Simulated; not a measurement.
## NbRu: pressure against volume

NbRu, Pm-3m, a = 3.159 Å. The structure is a COD entry; whether it is the stable form wasn't checked. The program: r2SCAN, PAW, 500 eV, Γ-centred 14×14×14 mesh on 2 atoms, Gaussian smearing 0.10 eV; no spin polarisation. Symmetry fixes shape and atoms, so the cell is only scaled; pressure is positive in compression.

| V (Å³/atom) | P (GPa) |
| --- | --- |
| 14.812 | 17.48 |
| 15.285 | ? |
| 15.758 | -0.02 |
| 16.230 | -6.89 |
| 16.703 | -12.75 |

Take V0 = 15.758 Å³/atom, count pressures from its P0 = -0.02 GPa, fit the third-order Birch–Murnaghan form to the other rows, and predict the missing pressure.

With the Eulerian strain f = ½[(V0/V)^(2/3) − 1] and y = (P − P0)/[3f(1 + 2f)^(5/2)], the form is the line y = B0 + 1.5 B0 (B0′ − 4) f. Rows (f, y): 0.02107, 249.7; -0.00974, 247.0; -0.01904, 245.6. Means f = -0.002570, y = 247.43; Σ(Δf)² = 0.0008815, ΣΔfΔy = 0.08689; the slope is their ratio. y = 247.7 + 98.56 f GPa, so B0 = 247.7 GPa and B0′ = 4 + 2 × (98.56)/(3 × 247.7) = 4.27. At V = 15.285, f = 0.01026, y = 248.71 and P = 8.03 GPa. The run gave 8.04 GPa, so the fit is 0.01 GPa too low, within twice the rms miss on the fitted rows (0.009 GPa).

Wall time of the runs with 2 atoms in the input, where recorded: r2SCAN single point (7 runs), 8.5 to 23 s each; r2SCAN cell relaxation, 50 s. They ran on one thread of Arm Neoverse V1 or Intel Xeon at 2.5 GHz (Skylake/Cascade Lake). Each time covers all that its run computed. The hosts were shared, and the program was a development build.
